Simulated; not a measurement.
(110) slab cut from the bulk of FeBiO3, Pm-3m (No. 221); the slab's formula is Fe2Bi2O5:

```yaml
crystal:
  lattice:
    - [3.86008, 0.00000, 0.00000]
    - [0.00011, 5.45902, 0.00000]
    - [0.00000, 0.00000, 23.18841]
  atoms:
    - { symbol: Fe, position: [0.50000, 0.00000, 0.32344] }
    - { symbol: Bi, position: [0.00000, 0.50000, 0.32344] }
    - { symbol: O, position: [0.00000, 0.00000, 0.32344] }
    - { symbol: O, position: [0.50000, 0.75000, 0.38229] }
    - { symbol: O, position: [0.50000, 0.25000, 0.38229] }
    - { symbol: Fe, position: [0.50000, 0.50000, 0.44115] }
    - { symbol: Bi, position: [0.00000, 0.00000, 0.44115] }
    - { symbol: O, position: [0.00000, 0.50000, 0.44115] }
    - { symbol: O, position: [0.50000, 0.25000, 0.50000] }
    - { symbol: O, position: [0.50000, 0.75000, 0.50000] }
    - { symbol: Fe, position: [0.50000, 0.00000, 0.55885] }
    - { symbol: Bi, position: [0.00000, 0.50000, 0.55885] }
    - { symbol: O, position: [0.00000, 0.00000, 0.55885] }
    - { symbol: O, position: [0.50000, 0.75000, 0.61771] }
    - { symbol: O, position: [0.50000, 0.25000, 0.61771] }
    - { symbol: Fe, position: [0.50000, 0.50000, 0.67656] }
    - { symbol: Bi, position: [0.00000, 0.00000, 0.67656] }
    - { symbol: O, position: [0.00000, 0.50000, 0.67656] }
```

These are results of DFT PBE, scalar-relativistic, plane waves, PAW, not measurements. Settings: cutoff 420 eV, Γ-centred mesh 9×7×1 on the computed 18-atom cell, Gaussian smearing of 0.10 eV; collinear spin. The cell repeats along c with a dipole correction in the vacuum.

(1) What forces act on the atoms?

The state reached may not be the lowest one. Spin-orbit coupling is left out, which matters for the bands of heavy elements. The program reads another magnetic order as possibly lower. Moments started parallel, and an antiferromagnetic order may lie lower. Semilocal functionals without U can misjudge the magnetic state of such a slab.

Answers

(1)
```csv
atom,Fx (eV/Å),Fy (eV/Å),Fz (eV/Å)
Fe1,0.000,0.000,0.234
Bi2,0.000,0.000,0.330
O3,0.000,0.000,-0.781
O4,0.000,-0.355,0.178
O5,0.000,0.355,0.178
Fe6,0.000,0.000,-0.087
Bi7,0.000,0.000,-0.049
O8,0.000,0.000,-0.001
O9,0.000,0.000,0.000
O10,0.000,0.000,0.000
Fe11,0.000,0.000,0.087
Bi12,0.000,0.000,0.049
O13,0.000,0.000,0.001
O14,0.000,0.355,-0.178
O15,0.000,-0.355,-0.178
Fe16,0.000,0.000,-0.234
Bi17,0.000,0.000,-0.330
O18,0.000,0.000,0.781
```

Cost: 1 run of about 7.6 core-minutes, on Intel Xeon 6975P-C (Granite Rapids) (shared hosts).